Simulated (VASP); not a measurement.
Wanted: the native input for a VASP 6.6.1 run.

```yaml
Task: band structure
Functional: PBE0
Potentials_or_basis: VASP PAW PBE potentials, release 64 (Se, Be)
Cutoff: 520 eV
k_mesh: 6 × 6 × 6
Occupations: gaussian, width 0.02 eV
Spin: no spin polarisation
Ladder: gaps
Grid_for_exact_exchange_PRECFOCK: Fast
Exchange_at_q_=_0: truncated
Further_INCAR_settings: ALGO = Normal; EDIFF = 1e-07
```

BeSe:

```
Se Be
1.0
     0.00000    2.53500    2.53500
     2.53500    0.00000    2.53500
     2.53500    2.53500    0.00000
Se Be
1 1
Direct
  0.75000 0.75000 0.75000
  0.00000 0.00000 0.00000
```

These files were run (other wordings do the same):

POSCAR

```
BeSe
1.0
    0.0000000000      2.5350000000      2.5350000000
    2.5350000000      0.0000000000      2.5350000000
    2.5350000000      2.5350000000      0.0000000000
Se Be
1 1
Direct
    0.7500000000      0.7500000000      0.7500000000
    0.0000000000      0.0000000000      0.0000000000
```

INCAR.step1

```
SYSTEM = BeSe
ALGO = Normal
EDIFF = 1E-5
ENCUT = 520
GGA = PE
ISIF = 2
ISMEAR = 0
KPAR = 4
LASPH = .True.
LCHARG = .False.
LREAL = .False.
LWAVE = .True.
NELM = 100
PREC = Accurate
SIGMA = 0.02
```

INCAR.step2

```
SYSTEM = BeSe
AEXX = 0.25
ALGO = Normal
EDIFF = 1E-7
ENCUT = 520
GGA = PE
HFRCUT = -1
ISIF = 2
ISMEAR = 0
ISTART = 1
KPAR = 4
LASPH = .True.
LCHARG = .False.
LHFCALC = .True.
LREAL = .False.
LWAVE = .False.
NELM = 100
PREC = Accurate
PRECFOCK = Fast
SIGMA = 0.02
```

KPOINTS

```
k-points
0
Gamma
  6 6 6
  0 0 0
```

KPOINTS_OPT

```
path GXWKGLUWLK,UX
10
line-mode
reciprocal
 0.0000000000  0.0000000000  0.0000000000  G
 0.5000000000  0.0000000000  0.5000000000  X

 0.5000000000  0.0000000000  0.5000000000  X
 0.5000000000  0.2500000000  0.7500000000  W

 0.5000000000  0.2500000000  0.7500000000  W
 0.3750000000  0.3750000000  0.7500000000  K

 0.3750000000  0.3750000000  0.7500000000  K
 0.0000000000  0.0000000000  0.0000000000  G

 0.0000000000  0.0000000000  0.0000000000  G
 0.5000000000  0.5000000000  0.5000000000  L

 0.5000000000  0.5000000000  0.5000000000  L
 0.6250000000  0.2500000000  0.6250000000  U

 0.6250000000  0.2500000000  0.6250000000  U
 0.5000000000  0.2500000000  0.7500000000  W

 0.5000000000  0.2500000000  0.7500000000  W
 0.5000000000  0.5000000000  0.5000000000  L

 0.5000000000  0.5000000000  0.5000000000  L
 0.3750000000  0.3750000000  0.7500000000  K

 0.6250000000  0.2500000000  0.6250000000  U
 0.5000000000  0.0000000000  0.5000000000  X
```

Potentials or basis: VASP PAW PBE potentials, release 64 (Se, Be).

Command:

```bash
$ cat potpaw_PBE.64/Se/POTCAR potpaw_PBE.64/Be/POTCAR > POTCAR
$ cp INCAR.step1 INCAR
$ mpirun -np 4 vasp_std > vasp.out
$ cp INCAR.step2 INCAR
$ mpirun -np 4 vasp_std > vasp.out
```

It gave:

```
Pressure                : 3.9 GPa
Band gap on the k mesh  : 4.06 eV, indirect (least direct gap 6.49 eV)
Band gap along the path : 4.06 eV, indirect (least direct gap 6.49 eV)
```

Caveat: the PAW data sets were made with another functional, which shifts forces and pressure a little.

It took 110 s on 4 MPI ranks on Intel(R) Xeon(R) 6975P-C (Granite Rapids), with other jobs on the host, peak memory 0.2 GiB a rank.
